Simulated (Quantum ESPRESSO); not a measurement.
# Si (Fd-3m) in Quantum ESPRESSO: a series of runs

Aim: see how the results for Si move with the level of theory and the settings. Levels: LDA, optB86b-vdW. Tasks: phonon dispersion, Wannier functions, single point, equation of state.

Everything below comes from runs of Quantum ESPRESSO 7.5. Logs are shortened: lines on timing, memory, paths and dates and some standing lists are left out, and cuts for length are marked.

## 1. The structure

Symmetry: Fd-3m, No. 227, cubic system. Conventional cell: a = 5.444 Å, b = 5.444 Å, c = 5.444 Å, α = 90.00°, β = 90.00°, γ = 90.00°. Si (site symmetry -43m) has 4 Si at 2.36 Å as nearest neighbours.

## 2. Phonon dispersion, LDA

pw.in reads:

```
&CONTROL
  calculation = 'scf'
  prefix = 'pwscf'
  outdir = './tmp'
  pseudo_dir = './pseudo'
  tprnfor = .true.
  tstress = .true.
  disk_io = 'low'
/
&SYSTEM
  ibrav = 0
  nat = 2
  ntyp = 1
  ecutwfc = 32
  nbnd = 9
  occupations = 'smearing'
  smearing = 'fd'
  degauss = 0.00367493
/
&ELECTRONS
  conv_thr = 4d-10
  electron_maxstep = 120
  mixing_beta = 0.5
/
ATOMIC_SPECIES
Si    28.0850 Si.upf
CELL_PARAMETERS angstrom
   0.0000000000    2.7218511865    2.7218511865
   2.7218511865    0.0000000000    2.7218511865
   2.7218511865    2.7218511865    0.0000000000
ATOMIC_POSITIONS crystal
Si     0.5000000000    0.5000000000    0.5000000000
Si     0.7500000000    0.7500000000    0.7500000000
K_POINTS automatic
6 6 6 1 1 1
```

relax.in reads:

```
&CONTROL
  calculation = 'vc-relax'
  prefix = 'pwscf'
  outdir = './tmp'
  pseudo_dir = './pseudo'
  tprnfor = .true.
  tstress = .true.
  disk_io = 'low'
  nstep = 40
  forc_conv_thr = 0.0001
  etot_conv_thr = 1d-06
/
&SYSTEM
  ibrav = 0
  nat = 2
  ntyp = 1
  ecutwfc = 32
  nbnd = 9
  occupations = 'smearing'
  smearing = 'fd'
  degauss = 0.00367493
/
&ELECTRONS
  conv_thr = 4d-10
  electron_maxstep = 120
  mixing_beta = 0.5
/
&IONS
  ion_dynamics = 'bfgs'
/
&CELL
  cell_dynamics = 'bfgs'
  press = 0
  press_conv_thr = 0.2
/
ATOMIC_SPECIES
Si    28.0850 Si.upf
CELL_PARAMETERS angstrom
   0.0000000000    2.7218511865    2.7218511865
   2.7218511865    0.0000000000    2.7218511865
   2.7218511865    2.7218511865    0.0000000000
ATOMIC_POSITIONS crystal
Si     0.5000000000    0.5000000000    0.5000000000
Si     0.7500000000    0.7500000000    0.7500000000
K_POINTS automatic
6 6 6 1 1 1
```

scf2.in reads:

```
&CONTROL
  calculation = 'scf'
  prefix = 'pwscf'
  outdir = './tmp'
  pseudo_dir = './pseudo'
  tprnfor = .true.
  tstress = .true.
  disk_io = 'low'
/
&SYSTEM
  ibrav = 0
  nat = 2
  ntyp = 1
  ecutwfc = 32
  nbnd = 9
  occupations = 'fixed'
/
&ELECTRONS
  conv_thr = 1d-13
  electron_maxstep = 120
  mixing_beta = 0.5
  startingpot = 'file'
  startingwfc = 'file'
/
ATOMIC_SPECIES
Si    28.0850 Si.upf
CELL_PARAMETERS angstrom
   0.0000000000    2.6968268498    2.6968268498
   2.6968268498    0.0000000000    2.6968268498
   2.6968268498    2.6968268498    0.0000000000
ATOMIC_POSITIONS crystal
Si     0.5000000000    0.5000000000    0.5000000000
Si     0.7500000000    0.7500000000    0.7500000000
K_POINTS automatic
6 6 6 1 1 1
```

ph.in reads:

```
phonon_bands of Si
&INPUTPH
  prefix = 'pwscf'
  outdir = './tmp'
  tr2_ph = 1d-16
  fildyn = 'dyn'
  niter_ph = 60
  alpha_mix(1) = 0.7
  epsil = .true.
  ldisp = .true.
  nq1 = 3
  nq2 = 3
  nq3 = 3
/
```

q2r.in reads:

```
&INPUT
  fildyn = 'dyn'
  zasr = 'crystal'
  flfrc = 'fc'
/
```

matdyn.in reads:

```
&INPUT
  asr = 'crystal'
  flfrc = 'fc'
  flfrq = 'freq'
  q_in_cryst_coord = .true.
  flvec = ' '
/
80
 0.0000000000  0.0000000000  0.0000000000
 0.0454545455  0.0000000000  0.0454545455
 0.0909090909  0.0000000000  0.0909090909
 0.1363636364  0.0000000000  0.1363636364
 0.1818181818  0.0000000000  0.1818181818
 0.2272727273  0.0000000000  0.2272727273
 0.2727272727  0.0000000000  0.2727272727
 0.3181818182  0.0000000000  0.3181818182
 0.3636363636  0.0000000000  0.3636363636
 0.4090909091  0.0000000000  0.4090909091
 0.4545454545  0.0000000000  0.4545454545
 0.5000000000  0.0000000000  0.5000000000
 0.5000000000  0.0500000000  0.5500000000
 0.5000000000  0.1000000000  0.6000000000
 0.5000000000  0.1500000000  0.6500000000
 0.5000000000  0.2000000000  0.7000000000
 0.5000000000  0.2500000000  0.7500000000
 0.4687500000  0.2812500000  0.7500000000
 0.4375000000  0.3125000000  0.7500000000
 0.4062500000  0.3437500000  0.7500000000
 0.3750000000  0.3750000000  0.7500000000
 0.3461538462  0.3461538462  0.6923076923
 0.3173076923  0.3173076923  0.6346153846
 0.2884615385  0.2884615385  0.5769230769
 0.2596153846  0.2596153846  0.5192307692
 0.2307692308  0.2307692308  0.4615384615
 0.2019230769  0.2019230769  0.4038461538
 0.1730769231  0.1730769231  0.3461538462
 0.1442307692  0.1442307692  0.2884615385
 0.1153846154  0.1153846154  0.2307692308
 0.0865384615  0.0865384615  0.1730769231
 0.0576923077  0.0576923077  0.1153846154
 0.0288461538  0.0288461538  0.0576923077
 0.0000000000  0.0000000000  0.0000000000
 0.0454545455  0.0454545455  0.0454545455
 0.0909090909  0.0909090909  0.0909090909
 0.1363636364  0.1363636364  0.1363636364
 0.1818181818  0.1818181818  0.1818181818
 0.2272727273  0.2272727273  0.2272727273
 0.2727272727  0.2727272727  0.2727272727
 0.3181818182  0.3181818182  0.3181818182
 0.3636363636  0.3636363636  0.3636363636
 0.4090909091  0.4090909091  0.4090909091
 0.4545454545  0.4545454545  0.4545454545
 0.5000000000  0.5000000000  0.5000000000
 0.5178571429  0.4642857143  0.5178571429
 0.5357142857  0.4285714286  0.5357142857
 0.5535714286  0.3928571429  0.5535714286
 0.5714285714  0.3571428571  0.5714285714
 0.5892857143  0.3214285714  0.5892857143
 0.6071428571  0.2857142857  0.6071428571
 0.6250000000  0.2500000000  0.6250000000
 0.5937500000  0.2500000000  0.6562500000
 0.5625000000  0.2500000000  0.6875000000
 0.5312500000  0.2500000000  0.7187500000
 0.5000000000  0.2500000000  0.7500000000
 0.5000000000  0.2750000000  0.7250000000
 0.5000000000  0.3000000000  0.7000000000
 0.5000000000  0.3250000000  0.6750000000
 0.5000000000  0.3500000000  0.6500000000
 0.5000000000  0.3750000000  0.6250000000
 0.5000000000  0.4000000000  0.6000000000
 0.5000000000  0.4250000000  0.5750000000
 0.5000000000  0.4500000000  0.5500000000
 0.5000000000  0.4750000000  0.5250000000
 0.5000000000  0.5000000000  0.5000000000
 0.4861111111  0.4861111111  0.5277777778
 0.4722222222  0.4722222222  0.5555555556
 0.4583333333  0.4583333333  0.5833333333
 0.4444444444  0.4444444444  0.6111111111
 0.4305555556  0.4305555556  0.6388888889
 0.4166666667  0.4166666667  0.6666666667
 0.4027777778  0.4027777778  0.6944444444
 0.3888888889  0.3888888889  0.7222222222
 0.3750000000  0.3750000000  0.7500000000
 0.6250000000  0.2500000000  0.6250000000
 0.5937500000  0.1875000000  0.5937500000
 0.5625000000  0.1250000000  0.5625000000
 0.5312500000  0.0625000000  0.5312500000
 0.5000000000  0.0000000000  0.5000000000
```

matdyn_dos.in reads:

```
&INPUT
  asr = 'crystal'
  flfrc = 'fc'
  dos = .true.
  fldos = 'phdos'
  nk1 = 9
  nk2 = 9
  nk3 = 9
  deltaE = 3
  flvec = ' '
  flfrq = ' '
/
```

Potentials or basis: PseudoDojo 0.4.1 SR LDA standard.

On the command line:

```
OMP_NUM_THREADS=1 pw.x -in pw.in > pw.out
OMP_NUM_THREADS=1 pw.x -in relax.in > relax.out
OMP_NUM_THREADS=1 pw.x -in scf2.in > scf2.out
OMP_NUM_THREADS=1 ph.x -in ph.in > ph.out
OMP_NUM_THREADS=1 q2r.x -in q2r.in > q2r.out
OMP_NUM_THREADS=1 matdyn.x -in matdyn.in > matdyn.out
OMP_NUM_THREADS=1 matdyn.x -in matdyn_dos.in > matdyn_dos.out
```

pw.out:

```text
This program is part of the open-source Quantum ESPRESSO suite
     for quantum simulation of materials; please cite
[... 9 lines left out ...]
     --------------------
     sticks:   dense  smooth     PW     G-vecs:    dense   smooth      PW
     Sum         463     463    151                 6615     6615    1243

     Using Slab Decomposition

     bravais-lattice index     =            0
     lattice parameter (alat)  =       7.2741  a.u.
     unit-cell volume          =     272.1571 (a.u.)^3
     number of atoms/cell      =            2
     number of atomic types    =            1
     number of electrons       =         8.00
     number of Kohn-Sham states=            9
     kinetic-energy cutoff     =      32.0000  Ry
     charge density cutoff     =     128.0000  Ry
     scf convergence threshold =      4.0E-10
     mixing beta               =       0.5000
     number of iterations used =            8  plain     mixing
     Exchange-correlation= SLA  PW   NOGX NOGC
                           (   1   4   0   0   0   0   0)

     celldm(1)=   7.274083  celldm(2)=   0.000000  celldm(3)=   0.000000
     celldm(4)=   0.000000  celldm(5)=   0.000000  celldm(6)=   0.000000

     crystal axes: (cart. coord. in units of alat)
               a(1) = (   0.000000   0.707107   0.707107 )
               a(2) = (   0.707107   0.000000   0.707107 )
               a(3) = (   0.707107   0.707107   0.000000 )

     reciprocal axes: (cart. coord. in units 2 pi/alat)
               b(1) = ( -0.707107  0.707107  0.707107 )
               b(2) = (  0.707107 -0.707107  0.707107 )
               b(3) = (  0.707107  0.707107 -0.707107 )

     PseudoPot. # 1 for Si read from file:
     Si.upf
     Pseudo is Norm-conserving + core correction, Zval =  4.0
     Generated using ONCVPSP code by D. R. Hamann
     Using radial grid of 1510 points,  6 beta functions with:
                l(1) =   0
                l(2) =   0
                l(3) =   1
                l(4) =   1
                l(5) =   2
                l(6) =   2

     atomic species   valence    mass     pseudopotential
     Si                4.00    28.08500     Si( 1.00)

     48 Sym. Ops., with inversion, found (24 have fractional translation)

   Cartesian axes

     site n.     atom                  positions (alat units)
         1        Si     tau(   1) = (   0.7071068   0.7071068   0.7071068  )
         2        Si     tau(   2) = (   1.0606602   1.0606602   1.0606602  )

     number of k points=    28  Fermi-Dirac smearing, width (Ry)=  0.0037
                       cart. coord. in units 2pi/alat
        k(    1) = (   0.0589256   0.0589256   0.0589256), wk =   0.0185185
        k(    2) = (   0.1767767   0.1767767  -0.0589256), wk =   0.0555556
        k(    3) = (   0.2946278   0.2946278  -0.1767767), wk =   0.0555556
        k(    4) = (  -0.2946278  -0.2946278   0.4124790), wk =   0.0555556
        k(    5) = (  -0.1767767  -0.1767767   0.2946278), wk =   0.0555556
        k(    6) = (  -0.0589256  -0.0589256   0.1767767), wk =   0.0555556
[... 20 lines left out ...]
        k(   27) = (   0.2946278   0.2946278   0.2946278), wk =   0.0185185
        k(   28) = (  -0.2946278  -0.2946278   0.8838835), wk =   0.0555556

     Dense  grid:     6615 G-vectors     FFT dimensions: (  32,  32,  32)

     Initial potential from superposition of free atoms

     starting charge       7.9989, renormalised to       8.0000
     Starting wfcs are    8 randomized atomic wfcs +    1 random wfcs

     Self-consistent Calculation

     iteration #  1     ecut=    32.00 Ry     beta= 0.50
     Davidson diagonalization with overlap
     ethr =  1.00E-02,  avg # of iterations =  6.2

     Threshold (ethr) on eigenvalues was too large:
     Diagonalizing with lowered threshold

     Davidson diagonalization with overlap
     ethr =  6.90E-04,  avg # of iterations =  1.3

     total energy              =     -17.05047384 Ry
     estimated scf accuracy    <       0.05811143 Ry

     iteration #  2     ecut=    32.00 Ry     beta= 0.50
     Davidson diagonalization with overlap
     ethr =  7.26E-04,  avg # of iterations =  1.0

     total energy              =     -17.04962485 Ry
     estimated scf accuracy    <       0.00891766 Ry

     iteration #  3     ecut=    32.00 Ry     beta= 0.50
     Davidson diagonalization with overlap
     ethr =  1.11E-04,  avg # of iterations =  2.8

     total energy              =     -17.05012912 Ry
     estimated scf accuracy    <       0.00016198 Ry
[... 12 lines left out ...]
     total energy              =     -17.05014915 Ry
     estimated scf accuracy    <       0.00000002 Ry

     iteration #  6     ecut=    32.00 Ry     beta= 0.50
     Davidson diagonalization with overlap
     ethr =  2.77E-10,  avg # of iterations =  2.6

     total energy              =     -17.05014915 Ry
     estimated scf accuracy    <          1.0E-09 Ry

     iteration #  7     ecut=    32.00 Ry     beta= 0.50
     Davidson diagonalization with overlap
     ethr =  1.26E-11,  avg # of iterations =  2.6

     End of self-consistent calculation

          k = 0.0589 0.0589 0.0589 (   866 PWs)   bands (ev):

    -5.8608   5.0893   5.8180   5.8180   8.4881   8.7017   8.7017   9.7599
    13.4323

          k = 0.1768 0.1768-0.0589 (   835 PWs)   bands (ev):

    -5.3857   3.0055   4.5760   5.6102   8.5662   9.0945   9.4329  11.5309
    12.4028

          k = 0.2946 0.2946-0.1768 (   830 PWs)   bands (ev):

    -4.2964   0.2490   4.1117   4.9758   8.0439   9.4796   9.5070  13.2860
    13.5067

          k =-0.2946-0.2946 0.4125 (   830 PWs)   bands (ev):

    -3.5979  -0.8940   4.1780   4.5958   7.8857   9.1824   9.6240  13.7022
    14.8927

          k =-0.1768-0.1768 0.2946 (   838 PWs)   bands (ev):

    -4.7073   1.0937   4.6536   4.6760   8.1427   9.2061  10.0108  11.8460
    14.4517

          k =-0.0589-0.0589 0.1768 (   846 PWs)   bands (ev):

    -5.6210   4.0158   5.1723   5.3533   8.2176   9.0964   9.5983  10.6873
    12.5398

          k = 0.2946 0.0589 0.0589 (   842 PWs)   bands (ev):

    -5.1455   2.8173   4.4218   4.4443   7.6214   9.7485  10.5819  10.8112
    13.3800

          k = 0.4125 0.1768-0.0589 (   835 PWs)   bands (ev):

    -4.2381   0.9859   3.0983   4.0551   8.0145   9.6256  10.4380  11.9055
    14.7336

          k =-0.1768-0.4125 0.5303 (   829 PWs)   bands (ev):

    -3.1232  -0.7613   2.4928   3.8286   8.2569   9.8173  11.7795  12.1394
    14.1201

          k =-0.0589-0.2946 0.4125 (   830 PWs)   bands (ev):

    -3.8443   0.2953   2.4510   4.3150   8.8605   9.4959  11.1558  11.6526
    13.8841

          k = 0.0589-0.1768 0.2946 (   838 PWs)   bands (ev):

    -4.9207   1.9836   3.7965   4.9831   8.5095   9.3846  10.4619  10.7807
    13.2083

          k = 0.5303 0.0589 0.0589 (   830 PWs)   bands (ev):

    -3.5297   0.1641   3.0708   3.4190   6.7755   7.7460  13.4276  13.5030
    16.8281

          k =-0.0589-0.5303 0.6482 (   827 PWs)   bands (ev):

    -2.3376  -1.1683   2.2195   3.0048   7.4000   8.5264  12.9751  14.4257
    15.1365

          k = 0.0589-0.4125 0.5303 (   832 PWs)   bands (ev):

    -2.7051  -0.8368   1.7309   3.5510   8.0226  10.9365  11.9183  12.5850
    13.2726

          k = 0.1768-0.2946 0.4125 (   830 PWs)   bands (ev):

    -3.7316  -0.3915   3.3960   4.4151   8.4623   9.1073  10.4451  12.6218
    14.8788

          k =-0.6482 0.0589 0.0589 (   818 PWs)   bands (ev):

    -2.4300  -1.1769   2.8015   3.2044   6.6562   7.2279  14.9114  14.9788
    16.6760

          k =-0.5303 0.1768-0.0589 (   828 PWs)   bands (ev):

    -3.3611  -0.0580   2.5415   3.3460   7.6150   8.8930  11.6290  13.4396
    16.0554

          k =-0.4125 0.0589 0.0589 (   832 PWs)   bands (ev):

    -4.4433   1.5221   3.6148   3.8398   7.1043   8.6602  11.9094  12.1260
    15.0850

          k = 0.1768 0.1768 0.1768 (   839 PWs)   bands (ev):

    -5.1569   2.0278   5.2069   5.2069   7.8574   9.4294   9.4294  12.6515
    13.1482

          k = 0.2946 0.2946 0.0589 (   834 PWs)   bands (ev):

    -4.4799   1.0988   3.0597   5.0393   8.6523   9.9196  10.0484  11.9444
    12.3034

          k =-0.2946-0.2946 0.6482 (   835 PWs)   bands (ev):

    -3.3037  -0.3358   1.9495   4.2539   7.9056  11.2288  11.2840  12.9874
    13.2309
[... 8 lines left out ...]
    -4.0570   0.2928   3.5245   4.1444   7.8948  10.1194  10.8112  10.9268
    15.6824

          k =-0.1768-0.4125 0.7660 (   831 PWs)   bands (ev):

    -3.0581  -0.4462   2.0508   3.3391   9.1149   9.6491  10.6244  13.3577
    13.9387

          k =-0.0589-0.2946 0.6482 (   832 PWs)   bands (ev):

    -2.2300  -1.1758   1.8862   2.6677   8.9092  10.1702  10.9748  12.3537
    15.0687

          k =-0.7660 0.1768 0.1768 (   823 PWs)   bands (ev):

    -2.4395  -1.0839   1.7592   3.5781   7.1229  10.0440  12.9857  13.1284
    14.7122

          k = 0.2946 0.2946 0.2946 (   835 PWs)   bands (ev):

    -3.9671  -0.4941   4.8212   4.8212   7.4143   9.3264   9.3264  13.5669
    15.1920

          k =-0.2946-0.2946 0.8839 (   833 PWs)   bands (ev):

    -3.3635  -0.7938   2.9688   4.3808   8.0626   9.9298  10.3187  13.8107
    14.3531

     the Fermi energy is     6.2253 ev

!    total energy              =     -17.05014915 Ry
     estimated scf accuracy    <          1.6E-11 Ry
     smearing contrib. (-TS)   =      -0.00000077 Ry
     internal energy E=F+TS    =     -17.05014839 Ry

     The total energy is F=E-TS. E is the sum of the following terms:
     one-electron contribution =       4.79474612 Ry
     hartree contribution      =       1.10118975 Ry
     xc contribution           =      -6.18942519 Ry
     ewald contribution        =     -16.75665907 Ry

     convergence has been achieved in   7 iterations

     Forces acting on atoms (cartesian axes, Ry/au):

     atom    1 type  1   force =     0.00000000    0.00000000   -0.00000000
     atom    2 type  1   force =    -0.00000000   -0.00000000   -0.00000000

     Total force =     0.000000     Total SCF correction =     0.000000

     Computing stress (Cartesian axis) and pressure

          total   stress  (Ry/bohr**3)                   (kbar)     P=      -25.15
  -0.00017094   0.00000000   0.00000000          -25.15        0.00        0.00
   0.00000000  -0.00017094   0.00000000            0.00      -25.15        0.00
   0.00000000   0.00000000  -0.00017094            0.00        0.00      -25.15

=------------------------------------------------------------------------------=
   JOB DONE.
=------------------------------------------------------------------------------=
```

It took 4.7 min on 1 thread of AMD EPYC 9R45 (Zen 5), shared host; peak memory 0.09 GiB.

Results:

```yaml
Free_energy: -231.9878 eV
Relaxed_volume: 19.61 Å³/atom
Relaxed_cell: a = 3.814 Å, b = 3.814 Å, c = 3.814 Å, α = 60.00°, β = 60.00°, γ = 60.00°
Space_group_after_relaxing_to_0.05_Å: Fd-3m (No. 227)
Pressure_after_relaxing: 0.0 GPa
Electronic_dielectric_tensor_diagonal: 13.31
Born_charges_mean_of_the_diagonal: Si -0.01 e
Highest_phonon_frequency: 514 cm⁻¹
Zero-point_energy: 0.061 eV/atom
```

The path:
```
step  energy change (eV)  largest force (eV/Å)  pressure (GPa)  volume (Å³)
   1              0.0000                0.0000           -2.51        40.33
   2             -0.0063                0.0000           -1.39        39.81
   3             -0.0089                0.0000            0.07        39.20
   4             -0.0089                0.0000            0.00        39.23
```

Final structure:
```
Si
1.0
     0.00000    2.69683    2.69683
     2.69683    0.00000    2.69683
     2.69683    2.69683    0.00000
Si
2
Direct
  0.50000 0.50000 0.50000
  0.75000 0.75000 0.75000
```

Phonon frequencies in cm⁻¹ (negative: imaginary):
| q point | frequencies |
| --- | --- |
| (0.000, 0.000, 0.000) | 0 0 0 514 514 514 |
| (0.318, 0.000, 0.318) | 135 135 295 469 469 477 |
| (0.500, 0.150, 0.650) | 160 160 377 377 464 464 |
| (0.346, 0.346, 0.692) | 141 212 345 376 463 482 |
| (0.144, 0.144, 0.288) | 94 122 204 490 497 500 |
| (0.091, 0.091, 0.091) | 43 43 90 510 511 511 |
| (0.409, 0.409, 0.409) | 102 102 338 434 488 488 |
| (0.589, 0.321, 0.589) | 138 203 342 385 467 483 |
| (0.500, 0.275, 0.725) | 172 190 354 368 466 471 |
| (0.500, 0.450, 0.550) | 109 122 369 402 484 487 |
| (0.431, 0.431, 0.639) | 131 184 347 391 473 485 |
| (0.562, 0.125, 0.562) | 125 148 390 396 455 463 |

Electronic dielectric tensor:
```
13.31  0.00  0.00
 0.00 13.31  0.00
 0.00  0.00 13.31
```

Born effective charge tensors (e):
atom 1, Si
```
-0.01  0.00  0.00
 0.00 -0.01  0.00
 0.00  0.00 -0.01
```
atom 2, Si
```
-0.01  0.00  0.00
 0.00 -0.01  0.00
 0.00  0.00 -0.01
```

Phonon frequencies at the corners of the path (cm⁻¹, interpolated; i marks imaginary ones):
```tsv
point	frequencies
Γ	0 0 0 514 514 514
X	119 119 406 406 453 453
W	181 181 362 362 468 468
K	137 198 360 378 460 478
L	100 100 375 405 487 487
U	137 198 360 378 460 478
```

Phonon states per cell in windows of 25 cm⁻¹ (negative: imaginary):
```
from (cm⁻¹)  total
          0   0.00
         25   0.00
         50   0.03
         75   0.09
        100   0.35
        125   0.81
        150   0.41
        175   0.33
        200   0.06
        225   0.05
        250   0.07
        275   0.10
        300   0.20
        325   0.36
        350   0.12
        375   0.26
        400   0.29
        425   0.19
        450   0.83
        475   1.29
        500   0.13
```

Harmonic thermodynamics per atom at this volume (zero-point energy 61.3 meV):
| T (K) | free energy (meV) | entropy (k_B) | heat capacity Cv (k_B) |
| --- | --- | --- | --- |
| 50 | 61.2 | 0.11 | 0.32 |
| 100 | 59.9 | 0.52 | 0.93 |
| 200 | 51.2 | 1.49 | 1.90 |
| 300 | 34.5 | 2.37 | 2.39 |
| 500 | -18.4 | 3.69 | 2.75 |
| 800 | -132.2 | 5.02 | 2.90 |

Caveat: the mesh is thin for the dielectric tensor, Born charges and intensities, which usually come out too large.

[end of part 1 of 3]
